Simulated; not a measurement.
# NiSe (Sederholmite) (P6_3/mmc): notebook, part 2 of 2

The steps go on from the part before.

## (4) Single point, PBE, collinear spin, ferromagnetic start

input.yaml

```yaml
crystal:
  lattice:
    - [3.6613, 0.0, 0.0]
    - [-1.83065, 3.1707788109, 0.0]
    - [0.0, 0.0, 5.3562]
  atoms:
    - { symbol: Se, position: [0.6666666667, 0.3333333333, 0.75] }
    - { symbol: Se, position: [0.3333333333, 0.6666666667, 0.25] }
    - { symbol: Ni, position: [0.0, 0.0, 0.5], spin: 1.0 }
    - { symbol: Ni, position: [0.0, 0.0, 0.0], spin: 1.0 }
hamiltonian:
  xc: pbe
  pseudopotentials: { kind: paw }
magnetization:
  spin_polarized: true
kpoints:
  mp_grid: { grid: [8, 8, 5] }
scf:
  occupations: { method: gaussian, width: 0.029 }
output:
  forces: true
  stress: true
  eigenvalues: true
```

Potentials or basis: built-in PAW.

Command:

```bash
$ dft run input.yaml --threads 2 --pin off --max-ram 5632MiB --backend cpu --events-out ev --progress --plain --runs-dir out
```

What it wrote:

```text
Warning: RAYON_NUM_THREADS=2 ignored (pool sized by the plan → 2); use --threads N
Engine: dft, x86_64-unknown-linux-gnu
Pseudopotentials: kind: paw
Pseudopotential: Se, paw, valence charge 16, recommended cutoff 420 eV (normal), Se.paw
Pseudopotential: Ni, paw, valence charge 18, recommended cutoff 420 eV (normal), Ni.paw
Functional definition: PBE
  parameter kappa = 0.804
  parameter beta = 0.06672455060314922
  exchange = pbe_x(kappa = kappa, mu = beta*pi^2/3)
  correlation = pbe_c(beta = beta)
Crystal: 4 atoms, lattice volume = 62.181 Å³
Basis set: ecut = 420 eV, 1193 PW (Γ), exchange–correlation on 50×50×72 points (8 copies of the dense FFT grid, shifted against one another)
Bands: 42, of which v1, the nominal top of the filled ones, is band 34 counted from 1 (33 counted from 0)
Symmetry: 24 space group operations
[... 57 lines left out ...]
  E_smearing   = -0.001409  (= −TS)
  E_closure    = -0.000000  (closes the sum)
  Σ components = -22618.518615   (vs F -22618.518615, Δ=0.00e0)
--- Forces (eV/Å), atoms counted from 1 ---
  atom   1  Se    -0.00000000    -0.00000000     0.00000000
  atom   2  Se     0.00000000     0.00000000     0.00000000
  atom   3  Ni    -0.00000000    -0.00000000    -0.00000000
  atom   4  Ni     0.00000000    -0.00000000     0.00000000
  max |Σ_I F_I| component: 9.25e-18 eV/Å
--- Stress (GPa, compression-positive) ---
        0.756039       0.000000      -0.000000
        0.000000       0.756039      -0.000000
       -0.000000      -0.000000      -1.973454
  P = ⅓ Tr σ = -0.1538 GPa (-1.538 kbar)
--- Band table (eV; the first three rows and the last of 60) ---
  k-point 0 ↑: bands = ["-89.0787", "-89.0745", "-49.5198", "-49.5056", "-49.5056", "-49.5007", "-49.5007", "-49.4670", "-34.5011", "-34.5011", "-34.5008", "-34.5008", "-34.4970", "-34.4970", "-34.4944", "-34.4944", "-34.4917", "-34.4915", "-1.5464", "0.7094", "6.8406", "9.6165", "9.6165", "11.1719", "11.7964", "11.7964", "12.0363", "12.0363", "12.7695", "12.7695", "12.7788", "12.7788", "13.8064", "14.0311", "15.5820", "15.5820", "17.0664", "17.3556", "20.4660", "20.4660", "23.8026", "23.8027"]
  k-point 1 ↑: bands = ["-89.0783", "-89.0749", "-49.5148", "-49.5051", "-49.5051", "-49.5012", "-49.5012", "-49.4721", "-34.5011", "-34.5011", "-34.5009", "-34.5009", "-34.4967", "-34.4967", "-34.4946", "-34.4946", "-34.4917", "-34.4915", "-1.3933", "0.3841", "7.4194", "9.7443", "9.7443", "11.1867", "11.4635", "11.4635", "11.8678", "11.8678", "12.5429", "12.5429", "13.1326", "13.5022", "13.5388", "13.5388", "15.4613", "15.4613", "17.4552", "18.1296", "20.4595", "20.4595", "22.4806", "22.4806"]
  k-point 2 ↑: bands = ["-89.0773", "-89.0760", "-49.5039", "-49.5039", "-49.5024", "-49.5024", "-49.5016", "-49.4853", "-34.5010", "-34.5010", "-34.5010", "-34.5010", "-34.4960", "-34.4960", "-34.4952", "-34.4952", "-34.4916", "-34.4915", "-0.9533", "-0.2988", "8.8247", "10.1189", "10.1189", "10.4624", "10.7125", "10.7125", "12.0615", "12.0615", "12.3163", "12.3163", "12.4428", "12.8860", "14.4022", "14.4022", "15.0738", "15.0738", "18.3096", "18.8338", "20.6387", "20.6387", "21.2829", "21.2829"]
  k-point 29 ↓: bands = ["-89.0772", "-89.0759", "-49.5050", "-49.5047", "-49.5035", "-49.5032", "-49.5014", "-49.4851", "-34.5006", "-34.5004", "-34.5002", "-34.5001", "-34.4964", "-34.4961", "-34.4960", "-34.4954", "-34.4908", "-34.4908", "0.4618", "0.5317", "7.4519", "7.8115", "8.4103", "8.9564", "10.4104", "10.4384", "12.1026", "12.2916", "12.3372", "12.4969", "12.6298", "12.7099", "12.9014", "13.1061", "15.1218", "15.5111", "18.8607", "19.8163", "20.1228", "20.9565", "22.2510", "23.0535"]
```

Run time: 5.1 s. Hardware: 2 threads of Intel Xeon 6975P-C (Granite Rapids), shared host; peak memory 0.51 GiB.

Results:

```yaml
Free_energy: -22618.5186 eV
Pressure: -0.2 GPa
Band_gap_on_the_k_mesh: none (metal or under the smearing width)
Net_moment: 0.00 μB per cell
Absolute_moment: 0.00 μB per cell
```

Stress tensor (GPa, compression positive):
```
 0.76  0.00  0.00
 0.00  0.76  0.00
 0.00  0.00 -1.97
```

Levels at points of the mesh, in eV from the Fermi level:
Spin up:
| k point | band 31 | band 32 | band 33 | band 34 | band 35 | band 36 | band 37 | band 38 |
| --- | --- | --- | --- | --- | --- | --- | --- | --- |
| (0.00, 0.00, 0.00) | -1.28 | -1.28 | -0.25 | -0.02 | 1.53 | 1.53 | 3.01 | 3.30 |
| (0.00, -0.50, 0.00) | -1.49 | -1.27 | -1.22 | -0.87 | 0.61 | 1.76 | 4.25 | 4.32 |
Spin down:
```csv
k point,band 31,band 32,band 33,band 34,band 35,band 36,band 37,band 38
"(0.00, 0.00, 0.00)",-1.28,-1.28,-0.25,-0.02,1.53,1.53,3.01,3.30
"(0.00, -0.50, 0.00)",-1.49,-1.27,-1.22,-0.87,0.61,1.76,4.25,4.32
```

Caveat: the starting moments weren't kept.

## (5) Summary

| task | level | cell | smearing | gap on the mesh (eV) | pressure (GPa) | moment (μB) | relaxed volume (Å³/atom) |
| --- | --- | --- | --- | --- | --- | --- | --- |
| relaxation of cell and atoms | BLYP+D3(BJ) | relaxed | fermi-dirac 0.05 eV | none | 0.0 | 0.00 | 15.36 |
| relaxation of cell and atoms | BLYP+D4 | relaxed | fermi-dirac 0.05 eV | - | 0.0 | 0.00 | 15.51 |
| single point | PBE | as given | gaussian 0.029 eV | none | -0.2 | 0.00 | - |

Alike in all rows: potentials or basis built-in PAW; spin collinear, ferromagnetic start; k mesh 8 × 8 × 5; cutoff (eV) 420.

Caveats: the starting moments weren't kept; the plane-wave basis is chosen anew once the cell has moved, so the energies of steps on either side of that aren't comparable (some runs); the PAW data sets come from PBE, with cores solved anew for the run's functional, which leaves a small shift of forces and pressure (some runs); pairwise dispersion overbinds metals, which lowers pressure and volume (some runs).

Total energies depend on the potentials used, so only differences within one code and one set of settings carry meaning.
